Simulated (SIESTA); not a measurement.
Input of a SIESTA 5.4.2 run:

TaRu.fdf

```
SystemName                      TaRu
SystemLabel                     TaRu
NumberOfSpecies                 2
NumberOfAtoms                   2
%block ChemicalSpeciesLabel
  1  73 Ta
  2  44 Ru
%endblock ChemicalSpeciesLabel

LatticeConstant                 1.0 Ang
%block LatticeVectors
     3.1870000000     0.0000000000     0.0000000000
     0.0000000000     3.1870000000     0.0000000000
     0.0000000000     0.0000000000     3.1870000000
%endblock LatticeVectors
AtomicCoordinatesFormat         Fractional
%block AtomicCoordinatesAndAtomicSpecies
     0.5000000000     0.5000000000     0.5000000000  1  Ta
     0.0000000000     0.0000000000     0.0000000000  2  Ru
%endblock AtomicCoordinatesAndAtomicSpecies

%block kgrid.MonkhorstPack
    8   0   0  0.0
    0   8   0  0.0
    0   0   8  0.0
%endblock kgrid.MonkhorstPack
XC.Functional                   GGA
XC.Authors                      PBEsol
PAO.BasisSize                   DZ
PAO.EnergyShift                 0.003 Ry
Mesh.Cutoff                     800 Ry
OccupationFunction              FD
ElectronicTemperature           0.05 eV
MaxSCFIterations                120
SCF.MustConverge                false
SCF.Mixer.Method                Pulay
SCF.Mixer.Weight                0.25
SCF.Mixer.History               8
SCF.DM.Tolerance                5.0e-05
SCF.H.Tolerance                 1.0e-03 eV
WriteForces                     true
Charge.Mulliken                 end
BandLinesScale                  ReciprocalLatticeVectors
%block BandLines
    1    0.000000   0.000000   0.000000  \Gamma
   11    0.000000   0.500000   0.000000  X
   11    0.500000   0.500000   0.000000  M
   15    0.000000   0.000000   0.000000  \Gamma
   18    0.500000   0.500000   0.500000  R
   15    0.000000   0.500000   0.000000  X
    1    0.500000   0.500000   0.000000  M
   11    0.500000   0.500000   0.500000  R
%endblock BandLines
%block PAO.Basis
  Ta 4
  n=5 0 2
    3.138 0.000
  n=6 0 2
    7.687 0.000
  n=5 1 2
    3.782 0.000
  n=5 2 2
    7.138 0.000
  Ru 4
  n=4 0 2
    3.003 0.000
  n=5 0 2
    8.548 0.000
  n=4 1 2
    3.442 0.000
  n=4 2 2
    5.925 0.000
%endblock PAO.Basis
```

Potentials or basis: PseudoDojo 0.4 standard (PBEsol files), DZ (energy shift 0.003 Ry; two zetas on semicore shells).

Run with:

```sh
$ siesta < TaRu.fdf > TaRu.out 2>&1
```

(1) What does it give for the pressure?

(2) Estimate the band gap on the k mesh.

Results:

(1) -11.4 GPa.

(2) none (metal or under the smearing width).

Caveat: the basis has no polarisation orbitals; short orbitals over semicore shells can move pressures by several GPa; spin-orbit coupling is left out, which moves the levels of the heavy elements; the basis of atomic orbitals isn't converged, which shifts pressures, moduli and gaps.

Cost: the PBEsol band structure behind this (2 atoms in its input) took 53 s of wall time on one thread of Arm Neoverse V1. The host was shared, so the time is rough.
